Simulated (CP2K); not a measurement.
MgBr2:

```
Br Mg
1.0
     3.81000    0.00000    0.00000
    -1.90500    3.29956    0.00000
     0.00000    0.00000    6.26000
Br Mg
2 1
Cartesian
  1.9050 1.0999 4.6950
  0.0000 2.1997 1.5650
  0.0000 0.0000 0.0000
```

Base run:

```yaml
Program: CP2K 2026.2
Functional: PBEsol
Potentials_or_basis: POTENTIAL_UZH Br GTH-PBE-q7, Mg GTH-PBE-q10; DZVP-MOLOPT-PBE-GTH basis
Density_cutoff: 19048 eV
k_mesh: 8 × 8 × 5
Occupations: fermi-dirac, width 0.05 eV
Spin: no spin polarisation
```

Its results: band gap on the k mesh 3.93 eV, direct.

The run is repeated on the same cell with these changes: functional from PBEsol to TB-mBJ; occupations from fermi-dirac, width 0.05 eV to fermi-dirac, width 0.01 eV. What comes out?

Band gap on the k mesh 4.58 eV, direct.

Caveats: the basis of atomic orbitals isn't converged, which shifts pressures, moduli and gaps; this is a model potential without an energy functional, so only levels have meaning (some runs).

Wall time of the runs with 3 atoms in the input: PBEsol band structure, 18 s; TB-mBJ band structure, 39 s. They ran on 2 threads of Arm Neoverse V2. The times give a sense of scale, and aren't a controlled comparison. The hosts were shared with other jobs.
